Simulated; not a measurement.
NbN: input, output and frames of a trajectory

Method: DFT PBEsol, scalar-relativistic, plane waves, PAW. Cutoff 420 eV, shifted (0.5, 0.5, 0.5 steps) 2×2×2 k-points, Fermi–Dirac smearing of 0.069 eV. The mesh is coarse. No spin polarisation.

18 atoms, starting at 1.02 times the perfect crystal's volume (space group P-6m2, the cell as given, not relaxed at this level); constant energy, velocities drawn at 800 K, fixed cell; 58 steps of 1 fs. The run is short and not equilibrated.

The calculation finished and met its thresholds.

It took 76 s on 4 threads of Arm Neoverse V2, with other jobs on the host, peak memory 0.63 GiB.

Command:
```bash
dft run input.yaml --threads 4 --pin off --max-ram 5120MiB --backend cpu --events-out ev --progress --plain --runs-dir out
```

Input:
```yaml
crystal:
  lattice:
    - [4.4392030846, -2.5629750959, -2.8084773597]
    - [-4.4392030846, -2.5629750959, -2.8084773597]
    - [0.0, 5.1259501918, -2.8084773597]
  atoms:
    - { symbol: Nb, position: [0.5, 0.1666666667, 0.8333333333] }
    - { symbol: Nb, position: [0.1666666667, 0.1666666667, 0.1666666667] }
    - { symbol: Nb, position: [0.8333333333, 0.8333333333, 0.8333333333] }
    - { symbol: Nb, position: [0.8333333333, 0.1666666667, 0.5] }
    - { symbol: Nb, position: [0.5, 0.8333333333, 0.1666666667] }
    - { symbol: Nb, position: [0.1666666667, 0.5, 0.8333333333] }
    - { symbol: Nb, position: [0.1666666667, 0.8333333333, 0.5] }
    - { symbol: Nb, position: [0.8333333333, 0.5, 0.1666666667] }
    - { symbol: Nb, position: [0.5, 0.5, 0.5] }
    - { symbol: "N", position: [0.4444444444, 0.4444444444, 0.1111111111] }
    - { symbol: "N", position: [0.1111111111, 0.4444444444, 0.4444444444] }
    - { symbol: "N", position: [0.7777777778, 0.1111111111, 0.1111111111] }
    - { symbol: "N", position: [0.7777777778, 0.4444444444, 0.7777777778] }
    - { symbol: "N", position: [0.4444444444, 0.1111111111, 0.4444444444] }
    - { symbol: "N", position: [0.1111111111, 0.7777777778, 0.1111111111] }
    - { symbol: "N", position: [0.1111111111, 0.1111111111, 0.7777777778] }
    - { symbol: "N", position: [0.7777777778, 0.7777777778, 0.4444444444] }
    - { symbol: "N", position: [0.4444444444, 0.7777777778, 0.7777777778] }
basis:
  ecutwfc: 420
kpoints:
  mp_grid: { grid: [2, 2, 2], shift: [0.5, 0.5, 0.5] }
hamiltonian:
  xc: pbesol
scf:
  occupations: { method: fermi_dirac, width: 0.0689 }
  lower_state_search: "off"
  convergence: { dr2_threshold: 1.0e-07 }
output:
  forces: true
  stress: true
md:
  timestep: 1.0
  n_steps: 58
  ensemble: nve
  temperature: 800.0
  initial_velocities: maxwell_boltzmann
  seed: 21367
```

Output (its end):
```
...
Harris-Foulkes:  -43888.517760 eV  (|F-HF|=1.02e-10)
Internal energy: -43888.508881 eV  (E = F + TS)
E sigma→0 (E₀):  -43888.513320 eV
Entropy (-TS):   -0.008879 eV (-0.493 meV/atom)
Fermi energy:    19.484742 eV
--- Per-component energies (eV) ---
  E_band       = -141.476945
  E_kinetic    = 4756.394638
  E_local      = -6678.818580  (includes V_loc(G=0)·N_el)
  E_nonlocal   = 1484.542734
  E_hartree    = 2029.206800
  E_xc         = -2122.835117
  E_vxc        = -2619.277182  (∫ρ·V_xc dr)
  E_paw        = -28255.596725  (= ΣΔE_a)
  E_vpaw       = -1142.733061  (= ΣTr[D̂ρ^β])
  E_aug_tail   = 0.000893  (compensation charges beyond the density's cutoff)
  E_ewald      = -15103.354793
  E_core_change = 1.951270  (= ΣΔE_core)
  E_smearing   = -0.008879  (= −TS)
  E_closure    = 0.000000  (closes the sum)
  Σ components = -43888.517760   (vs F -43888.517760, Δ=0.00e0)
--- Forces (eV/Å), atoms counted from 1 ---
  atom   1  Nb     0.85839396    -0.10248706    -0.85882056
  atom   2  Nb    -0.33757083    -0.40123105    -0.05959715
  atom   3  Nb     0.15518124    -0.12340786     0.37697900
  atom   4  Nb     0.33115940    -0.28977693    -0.03673173
  atom   5  Nb    -0.10233483    -0.14792323     0.18260154
  atom   6  Nb    -0.70157150    -0.26556167     0.64599979
  atom   7  Nb    -0.36025871     0.17152660    -1.07655396
  atom   8  Nb    -0.37947470     0.38115938     0.14148595
  atom   9  Nb    -0.38072848     0.76504148    -1.53898373
  atom  10  N      0.45853967     0.53320806     0.36870455
  atom  11  N     -0.26308883     0.52185171     0.14571594
  atom  12  N     -0.43620062    -0.16747500     0.59498947
  atom  13  N     -0.65810291     0.67263793    -0.49839518
  atom  14  N      0.33276472     0.45054059     0.84392228
  atom  15  N      0.94781145    -1.21594837     0.13639437
  atom  16  N     -0.35246355     0.01498065     0.48213374
  atom  17  N      0.47753427    -0.96213476    -0.07429522
  atom  18  N      0.41040981     0.16499929     0.22444968
  max |Σ_I F_I| component: 1.22e-6 eV/Å
--- Stress (GPa, compression-positive) ---
       -3.836910       0.092388       0.078678
        0.092388      -3.922762       0.147390
        0.078678       0.147390      14.781857
  P = ⅓ Tr σ = 2.3407 GPa (23.407 kbar)
--- MD trajectory: 58 steps, t = 0.0 → 58.0 fs ---
  final state: T = 609.9 K   F+E_penalty+E_count = -43888.51775952 eV   E_kin = 1.340236 eV
  conserved energy: peak-to-peak 2.992e-3 eV (1.662e-4 eV/atom) over 58.0 fs
```

Frames along the run (Å, eV/Å; dE is the potential energy from the first frame):

```xyz
18
Lattice="4.439 -2.563 -2.808 -4.439 -2.563 -2.808 0.000 5.126 -2.808" Properties=species:S:1:pos:R:3:forces:R:3 pbc="T T T" time_fs=0.00 dE_eV=0.0000 T_K=800
Nb    1.480    2.563   -4.213    0.000    0.000   -0.038
Nb    0.000    0.000   -1.404    0.000    0.000   -0.038
Nb    0.000    0.000   -7.021    0.000    0.000   -0.038
Nb    2.959    0.000   -4.213    0.000    0.000   -0.038
Nb   -1.480   -2.563   -4.213    0.000    0.000   -0.038
Nb   -1.480    2.563   -4.213    0.000    0.000   -0.038
Nb   -2.959    0.000   -4.213    0.000    0.000   -0.038
Nb    1.480   -2.563   -4.213    0.000    0.000   -0.038
Nb    0.000    0.000   -4.213    0.000    0.000   -0.038
N     0.000   -1.709   -2.808    0.000    0.000    0.038
N    -1.480    0.854   -2.808    0.000    0.000    0.038
N     2.959   -1.709   -2.808    0.000    0.000    0.038
N     1.480    0.854   -5.617    0.000    0.000    0.038
N     1.480    0.854   -2.808    0.000    0.000    0.038
N    -2.959   -1.709   -2.808    0.000    0.000    0.038
N     0.000    3.417   -2.808    0.000    0.000    0.038
N     0.000   -1.709   -5.617    0.000    0.000    0.038
N    -1.480    0.854   -5.617    0.000    0.000    0.038
18
Lattice="4.439 -2.563 -2.808 -4.439 -2.563 -2.808 0.000 5.126 -2.808" Properties=species:S:1:pos:R:3:forces:R:3 pbc="T T T" time_fs=5.00 dE_eV=0.2979 T_K=665
Nb    1.467    2.554   -4.194    0.211    0.239   -0.570
Nb   -0.005    0.002   -1.388    0.182    0.165   -0.836
Nb   -0.015    0.003   -7.011    0.486   -0.247   -0.625
Nb    2.962    0.013   -4.228    0.079   -0.377    0.465
Nb   -1.489   -2.565   -4.225    0.403   -0.023   -0.084
Nb   -1.475    2.551   -4.224    0.064    0.335    0.082
Nb   -2.955    0.024   -4.200   -0.089   -0.724   -0.373
Nb    1.496   -2.565   -4.197   -0.420   -0.339   -0.547
Nb    0.008   -0.009   -4.240   -0.352    0.131    1.288
N     0.028   -1.694   -2.814   -0.365   -0.173    0.112
N    -1.499    0.887   -2.855    0.375   -0.470    0.818
N     2.900   -1.733   -2.832    0.866    0.392    0.469
N     1.456    0.829   -5.542    0.374    0.404   -1.341
N     1.486    0.889   -2.822   -0.131   -0.512    0.391
N    -2.894   -1.763   -2.808   -0.978    0.784    0.076
N     0.009    3.413   -2.838   -0.232    0.163    0.640
N     0.020   -1.725   -5.587   -0.244    0.086   -0.515
N    -1.465    0.845   -5.650   -0.228    0.168    0.549
18
Lattice="4.439 -2.563 -2.808 -4.439 -2.563 -2.808 0.000 5.126 -2.808" Properties=species:S:1:pos:R:3:forces:R:3 pbc="T T T" time_fs=11.00 dE_eV=1.0629 T_K=317
Nb    1.453    2.545   -4.174    0.494    0.537   -1.173
Nb   -0.011    0.005   -1.371    0.411    0.258   -1.473
Nb   -0.031    0.007   -7.001    0.991   -0.467   -1.222
Nb    2.966    0.027   -4.245    0.141   -0.769    1.018
Nb   -1.498   -2.568   -4.240    0.804   -0.075   -0.086
Nb   -1.470    2.537   -4.236    0.246    0.713    0.214
Nb   -2.950    0.050   -4.187   -0.249   -1.464   -0.754
Nb    1.513   -2.569   -4.181   -1.016   -0.623   -1.182
Nb    0.017   -0.020   -4.268   -0.853    0.163    2.711
N     0.053   -1.681   -2.818   -0.671   -0.325    0.179
N    -1.514    0.916   -2.892    0.703   -0.877    1.482
N     2.849   -1.753   -2.848    1.698    0.798    0.930
N     1.437    0.808   -5.484    0.753    0.873   -2.520
N     1.490    0.918   -2.828   -0.216   -0.995    0.686
N    -2.839   -1.811   -2.807   -1.880    1.452    0.036
N     0.015    3.413   -2.859   -0.443    0.285    1.106
N     0.038   -1.742   -5.562   -0.457    0.182   -0.942
N    -1.453    0.838   -5.677   -0.457    0.335    0.990
18
Lattice="4.439 -2.563 -2.808 -4.439 -2.563 -2.808 0.000 5.126 -2.808" Properties=species:S:1:pos:R:3:forces:R:3 pbc="T T T" time_fs=16.00 dE_eV=1.3869 T_K=170
Nb    1.443    2.538   -4.161    0.697    0.727   -1.509
Nb   -0.015    0.008   -1.361    0.552    0.248   -1.765
Nb   -0.042    0.008   -6.996    1.249   -0.499   -1.480
Nb    2.969    0.037   -4.256    0.071   -0.984    1.308
Nb   -1.504   -2.570   -4.253    0.926   -0.039    0.166
Nb   -1.465    2.528   -4.246    0.254    0.976    0.363
Nb   -2.947    0.068   -4.178   -0.319   -1.927   -0.945
Nb    1.525   -2.574   -4.171   -1.352   -0.641   -1.462
Nb    0.022   -0.028   -4.283   -0.993    0.238    3.352
N     0.062   -1.676   -2.818   -0.762   -0.395    0.182
N    -1.513    0.924   -2.896    0.798   -0.978    1.591
N     2.837   -1.755   -2.845    1.886    0.878    1.013
N     1.435    0.807   -5.482    0.814    0.973   -2.634
N     1.490    0.925   -2.821   -0.247   -1.103    0.642
N    -2.828   -1.824   -2.804   -2.055    1.608   -0.015
N     0.012    3.417   -2.857   -0.450    0.283    1.113
N     0.045   -1.752   -5.559   -0.526    0.265   -0.983
N    -1.452    0.838   -5.681   -0.543    0.371    1.061
18
Lattice="4.439 -2.563 -2.808 -4.439 -2.563 -2.808 0.000 5.126 -2.808" Properties=species:S:1:pos:R:3:forces:R:3 pbc="T T T" time_fs=21.00 dE_eV=1.1866 T_K=261
Nb    1.434    2.534   -4.151    0.839    0.819   -1.629
Nb   -0.017    0.011   -1.356    0.626    0.162   -1.854
Nb   -0.050    0.008   -6.995    1.331   -0.354   -1.435
Nb    2.973    0.044   -4.264   -0.145   -1.096    1.413
Nb   -1.507   -2.573   -4.265    0.841    0.113    0.705
Nb   -1.459    2.521   -4.255    0.023    1.172    0.571
Nb   -2.945    0.081   -4.171   -0.290   -2.234   -0.973
Nb    1.534   -2.580   -4.164   -1.424   -0.381   -1.422
Nb    0.024   -0.036   -4.290   -0.770    0.432    3.367
N     0.058   -1.677   -2.815   -0.687   -0.409    0.121
N    -1.499    0.915   -2.873    0.688   -0.834    1.223
N     2.856   -1.742   -2.825    1.490    0.631    0.679
N     1.446    0.822   -5.523    0.590    0.674   -1.857
N     1.485    0.913   -2.804   -0.249   -0.880    0.299
N    -2.850   -1.810   -2.802   -1.616    1.373   -0.030
N     0.001    3.426   -2.836   -0.267    0.183    0.745
N     0.043   -1.759   -5.572   -0.493    0.358   -0.730
N    -1.459    0.844   -5.668   -0.487    0.271    0.807
18
Lattice="4.439 -2.563 -2.808 -4.439 -2.563 -2.808 0.000 5.126 -2.808" Properties=species:S:1:pos:R:3:forces:R:3 pbc="T T T" time_fs=26.00 dE_eV=0.8409 T_K=418
Nb    1.428    2.531   -4.146    0.928    0.820   -1.578
Nb   -0.018    0.015   -1.356    0.643    0.000   -1.706
Nb   -0.054    0.007   -6.997    1.296   -0.069   -1.102
Nb    2.976    0.048   -4.268   -0.440   -1.133    1.396
Nb   -1.508   -2.575   -4.276    0.647    0.343    1.387
Nb   -1.453    2.517   -4.263   -0.338    1.311    0.833
Nb   -2.943    0.089   -4.167   -0.229   -2.374   -0.863
Nb    1.539   -2.587   -4.161   -1.341    0.119   -1.263
Nb    0.025   -0.043   -4.289   -0.423    0.627    2.948
N     0.042   -1.686   -2.810   -0.467   -0.362    0.005
N    -1.474    0.892   -2.830    0.379   -0.505    0.483
N     2.901   -1.719   -2.794    0.694    0.168    0.043
N     1.467    0.848   -5.595    0.250    0.087   -0.489
N     1.476    0.886   -2.781   -0.203   -0.422   -0.201
N    -2.900   -1.773   -2.801   -0.772    0.860   -0.022
N    -0.014    3.438   -2.802    0.049    0.016    0.104
N     0.032   -1.759   -5.598   -0.377    0.460   -0.266
N    -1.475    0.855   -5.641   -0.297    0.053    0.290
18
Lattice="4.439 -2.563 -2.808 -4.439 -2.563 -2.808 0.000 5.126 -2.808" Properties=species:S:1:pos:R:3:forces:R:3 pbc="T T T" time_fs=32.00 dE_eV=0.8403 T_K=418
Nb    1.423    2.531   -4.145    0.991    0.741   -1.404
Nb   -0.017    0.020   -1.361    0.653   -0.282   -1.177
Nb   -0.055    0.006   -7.004    1.213    0.319   -0.465
Nb    2.979    0.049   -4.268   -0.744   -1.132    1.303
Nb   -1.507   -2.576   -4.283    0.404    0.602    2.055
Nb   -1.448    2.517   -4.269   -0.689    1.372    1.139
Nb   -2.941    0.089   -4.165   -0.260   -2.292   -0.659
Nb    1.540   -2.596   -4.162   -1.234    0.887   -1.204
Nb    0.024   -0.049   -4.277   -0.185    0.704    2.215
N     0.014   -1.704   -2.804   -0.079   -0.216   -0.164
N    -1.435    0.854   -2.769   -0.187    0.018   -0.582
N     2.969   -1.688   -2.756   -0.379   -0.369   -0.764
N     1.498    0.880   -5.691   -0.109   -0.707    1.278
N     1.462    0.845   -2.760   -0.041    0.193   -0.726
N    -2.976   -1.709   -2.800    0.328    0.091   -0.049
N    -0.030    3.453   -2.761    0.430   -0.210   -0.726
N     0.011   -1.748   -5.633   -0.150    0.533    0.365
N    -1.500    0.869   -5.603    0.037   -0.252   -0.435
18
Lattice="4.439 -2.563 -2.808 -4.439 -2.563 -2.808 0.000 5.126 -2.808" Properties=species:S:1:pos:R:3:forces:R:3 pbc="T T T" time_fs=37.00 dE_eV=1.1439 T_K=280
Nb    1.423    2.533   -4.148    1.012    0.638   -1.247
Nb   -0.014    0.023   -1.368    0.692   -0.542   -0.558
Nb   -0.052    0.006   -7.011    1.139    0.553    0.072
Nb    2.979    0.047   -4.264   -0.849   -1.095    1.154
Nb   -1.505   -2.576   -4.284    0.233    0.688    2.258
Nb   -1.445    2.521   -4.271   -0.832    1.257    1.298
Nb   -2.941    0.083   -4.165   -0.404   -1.988   -0.535
Nb    1.538   -2.600   -4.166   -1.163    1.430   -1.178
Nb    0.022   -0.052   -4.261   -0.178    0.665    1.530
N    -0.012   -1.723   -2.802    0.277   -0.035   -0.274
N    -1.406    0.823   -2.727   -0.707    0.463   -1.326
N     3.020   -1.668   -2.739   -1.115   -0.607   -1.189
N     1.522    0.894   -5.749   -0.344   -1.148    2.316
N     1.448    0.814   -2.755    0.175    0.596   -0.919
N    -3.035   -1.654   -2.800    1.048   -0.550   -0.107
N    -0.036    3.462   -2.739    0.601   -0.370   -1.180
N    -0.009   -1.730   -5.657    0.085    0.462    0.763
N    -1.520    0.876   -5.579    0.328   -0.418   -0.877
18
Lattice="4.439 -2.563 -2.808 -4.439 -2.563 -2.808 0.000 5.126 -2.808" Properties=species:S:1:pos:R:3:forces:R:3 pbc="T T T" time_fs=42.00 dE_eV=1.3151 T_K=203
Nb    1.424    2.537   -4.155    1.006    0.508   -1.133
Nb   -0.009    0.025   -1.377    0.685   -0.726   -0.039
Nb   -0.046    0.008   -7.017    1.013    0.637    0.430
Nb    2.976    0.042   -4.258   -0.770   -0.991    0.901
Nb   -1.502   -2.574   -4.279    0.087    0.600    2.076
Nb   -1.444    2.528   -4.270   -0.881    0.958    1.327
Nb   -2.942    0.072   -4.167   -0.559   -1.487   -0.532
Nb    1.532   -2.601   -4.173   -1.054    1.605   -0.924
Nb    0.021   -0.053   -4.241   -0.259    0.616    0.776
N    -0.034   -1.743   -2.804    0.581    0.171   -0.300
N    -1.389    0.799   -2.708   -1.080    0.800   -1.693
N     3.052   -1.659   -2.741   -1.550   -0.627   -1.212
N     1.540    0.889   -5.768   -0.539   -1.106    2.593
N     1.438    0.792   -2.765    0.400    0.830   -0.806
N    -3.076   -1.608   -2.801    1.485   -1.115   -0.136
N    -0.033    3.464   -2.736    0.566   -0.454   -1.235
N    -0.028   -1.704   -5.668    0.314    0.208    0.917
N    -1.535    0.876   -5.569    0.555   -0.429   -1.013
18
Lattice="4.439 -2.563 -2.808 -4.439 -2.563 -2.808 0.000 5.126 -2.808" Properties=species:S:1:pos:R:3:forces:R:3 pbc="T T T" time_fs=47.00 dE_eV=1.1255 T_K=289
Nb    1.429    2.542   -4.164    0.979    0.347   -1.073
Nb   -0.003    0.025   -1.387    0.502   -0.747    0.160
Nb   -0.037    0.011   -7.023    0.790    0.557    0.542
Nb    2.972    0.034   -4.249   -0.512   -0.808    0.571
Nb   -1.499   -2.570   -4.268   -0.036    0.378    1.595
Nb   -1.446    2.538   -4.265   -0.888    0.543    1.233
Nb   -2.944    0.057   -4.170   -0.615   -0.878   -0.669
Nb    1.524   -2.598   -4.182   -0.874    1.367   -0.440
Nb    0.018   -0.053   -4.219   -0.346    0.610   -0.038
N    -0.045   -1.760   -2.812    0.754    0.362   -0.196
N    -1.390    0.788   -2.717   -1.124    0.924   -1.530
N     3.058   -1.660   -2.763   -1.586   -0.520   -0.822
N     1.549    0.866   -5.743   -0.694   -0.595    2.069
N     1.435    0.785   -2.788    0.542    0.882   -0.402
N    -3.092   -1.582   -2.805    1.618   -1.514   -0.089
N    -0.019    3.459   -2.755    0.347   -0.418   -0.885
N    -0.042   -1.674   -5.663    0.482   -0.195    0.797
N    -1.541    0.869   -5.576    0.661   -0.294   -0.820
18
Lattice="4.439 -2.563 -2.808 -4.439 -2.563 -2.808 0.000 5.126 -2.808" Properties=species:S:1:pos:R:3:forces:R:3 pbc="T T T" time_fs=53.00 dE_eV=0.6568 T_K=502
Nb    1.437    2.549   -4.179    0.928    0.110   -1.014
Nb    0.007    0.023   -1.397    0.055   -0.584    0.040
Nb   -0.024    0.016   -7.028    0.436    0.256    0.469
Nb    2.965    0.023   -4.236   -0.052   -0.530    0.191
Nb   -1.496   -2.564   -4.251   -0.127    0.069    0.830
Nb   -1.451    2.551   -4.255   -0.839    0.052    0.970
Nb   -2.949    0.036   -4.176   -0.517   -0.209   -0.926
Nb    1.511   -2.589   -4.195   -0.603    0.837    0.058
Nb    0.014   -0.050   -4.192   -0.396    0.677   -0.965
N    -0.042   -1.772   -2.825    0.710    0.509    0.090
N    -1.416    0.796   -2.761   -0.741    0.789   -0.730
N     3.030   -1.673   -2.807   -1.118   -0.342   -0.040
N     1.544    0.826   -5.669   -0.763    0.188    0.755
N     1.443    0.796   -2.825    0.516    0.727    0.300
N    -3.074   -1.583   -2.812    1.403   -1.592    0.036
N     0.004    3.443   -2.796   -0.044   -0.220   -0.149
N    -0.047   -1.644   -5.641    0.552   -0.701    0.373
N    -1.533    0.854   -5.603    0.600   -0.038   -0.287
18
Lattice="4.439 -2.563 -2.808 -4.439 -2.563 -2.808 0.000 5.126 -2.808" Properties=species:S:1:pos:R:3:forces:R:3 pbc="T T T" time_fs=58.00 dE_eV=0.4185 T_K=610
Nb    1.447    2.555   -4.194    0.858   -0.102   -0.859
Nb    0.015    0.019   -1.406   -0.338   -0.401   -0.060
Nb   -0.012    0.021   -7.031    0.155   -0.123    0.377
Nb    2.959    0.011   -4.225    0.331   -0.290   -0.037
Nb   -1.494   -2.559   -4.233   -0.102   -0.148    0.183
Nb   -1.457    2.562   -4.244   -0.702   -0.266    0.646
Nb   -2.954    0.018   -4.183   -0.360    0.172   -1.077
Nb    1.499   -2.580   -4.205   -0.379    0.381    0.141
Nb    0.009   -0.046   -4.173   -0.381    0.765   -1.539
N    -0.026   -1.773   -2.834    0.459    0.533    0.369
N    -1.452    0.817   -2.813   -0.263    0.522    0.146
N     2.986   -1.690   -2.846   -0.436   -0.167    0.595
N     1.525    0.795   -5.592   -0.658    0.673   -0.498
N     1.459    0.819   -2.850    0.333    0.451    0.844
N    -3.034   -1.615   -2.817    0.948   -1.216    0.136
N     0.023    3.426   -2.833   -0.352    0.015    0.482
N    -0.042   -1.631   -5.614    0.478   -0.962   -0.074
N    -1.515    0.841   -5.631    0.410    0.165    0.224
```